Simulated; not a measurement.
AlFe3:

```
Fe Al
1.0
     0.00000    2.88714    2.88714
     2.88714    0.00000    2.88714
     2.88714    2.88714    0.00000
Fe Al
3 1
Direct
  0.75000 0.75000 0.75000
  0.25000 0.25000 0.25000
  0.50000 0.50000 0.50000
  0.00000 0.00000 0.00000
```

The cell comes from a database or a generator and needn't be the stable form of this composition.

| Property | Result |
| --- | --- |
| Program | unnamed code |
| Task | single point |
| Functional | PBE |
| Potentials or basis | built-in PAW |
| Cutoff | 420 eV (not typed: the program's choice for these potentials) |
| k mesh | 8 × 8 × 8 |
| Occupations | fermi-dirac, width 0.05 eV |
| Spin | collinear spin, ferromagnetic start |
| Starting moments | [3.0, 3.0, 3.0, 0.0] μB |

On this cell: pressure -2.8 GPa; largest force zero by symmetry; net moment 6.06 μB per cell; site moments Fe +1.97, +2.42; Al -0.09 μB; band gap on the k mesh none (metal or under the smearing width).

The same run follows on a disturbed copy (atoms moved at random, drawn with an rms of 0.05 Å):

```xyz
4
Lattice="0.0000 2.8871 2.8871 2.8871 0.0000 2.8871 2.8871 2.8871 0.0000" Properties=species:S:1:pos:R:3 pbc="T T T"
Fe    4.3582    4.3412    4.3106
Fe    1.4738    1.4361    1.4082
Fe    2.9153    2.8642    2.9000
Al    0.0177    0.0778   -0.0047
```

What does the disturbed cell give?

The energy (extrapolated to zero smearing) moves by +10.1 meV/atom; pressure -2.4 GPa; largest force 0.761 eV/Å; net moment 6.06 μB per cell; site moments Fe +1.96, +2.41; Al -0.08 μB; band gap on the k mesh none (metal or under the smearing width).

Forces on the atoms (eV/Å):
```
Fe  -0.064  0.175  0.190
Fe  -0.018  0.303  0.282
Fe  -0.001  0.258 -0.293
Al   0.084 -0.735 -0.179
```

Stress tensor (GPa, compression positive):
```
-2.41 -0.01  0.05
-0.01 -2.37  0.01
 0.05  0.01 -2.47
```

Of two timed runs behind this (PBE single point; inputs of 4 atoms), the shorter took 8.7 s of wall time and the longer 2.9 min, on one thread of Intel Xeon at 2.3 GHz. Launch command: `dft run input.yaml --threads 1 --pin off --max-ram 3584MiB --backend cpu --events-out ev --progress --plain --runs-dir out`. The hosts were shared, so the times are rough. The program was a development build.
